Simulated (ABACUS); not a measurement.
VRu in ABACUS: tuning mixing beta

Input of the first run (mixing beta 0.1); the others differ in this setting and in those tied to it:

File INPUT:

```
INPUT_PARAMETERS
suffix              VRu
calculation         scf
basis_type          pw
pseudo_dir          ./
symmetry            1
dft_functional      pz
ecutwfc             89
pseudo_rcut         10
nspin               2
nbands              21
ks_solver           dav
smearing_method     gauss
smearing_sigma      0.00734986
scf_thr             1e-08
scf_nmax            60
mixing_type         broyden
mixing_beta         0.1
cal_force           1
cal_stress          1
kpar                4
```

File STRU:

```
ATOMIC_SPECIES
Ru 101.0700 Ru.upf
V 50.9415 V.upf

LATTICE_CONSTANT
1.8897261246

LATTICE_VECTORS
2.9440000000 0.0000000000 0.0000000000
0.0000000000 2.9440000000 0.0000000000
0.0000000000 0.0000000000 3.1260000000

ATOMIC_POSITIONS
Direct

Ru
0.0
1
0.0000000000 0.0000000000 0.0000000000 1 1 1 mag 1

V
0.0
1
0.5000000000 0.5000000000 0.5000000000 1 1 1 mag 2
```

KPT

```
K_POINTS
0
Gamma
7 7 7 0 0 0
```

Potentials or basis: PseudoDojo NC SR 0.4.1 LDA standard, plane waves.

Run with:

```console
$ OMP_NUM_THREADS=1 mpirun -np 4 abacus > log
```

Hardware: 4 MPI ranks on Intel(R) Xeon(R) 6975P-C (Granite Rapids) (shared host).

```
mixing beta  energy less the last converged row (meV/atom)  SCF cycles  wall time (s)
        0.1                                           0.00          21             30
        0.2                                           0.00          18             26
        0.4                                           0.00          14             20
        0.6                                           0.00          13             18
        0.8                                           0.00          13             23
          1                                           0.00          14             22
```

Fastest here: 0.6 (18 s), level within noise with 0.4, 1; slowest of those that converged: 0.1 (30 s). These are single runs, one after another on one machine, so differences under about a fifth mean little.
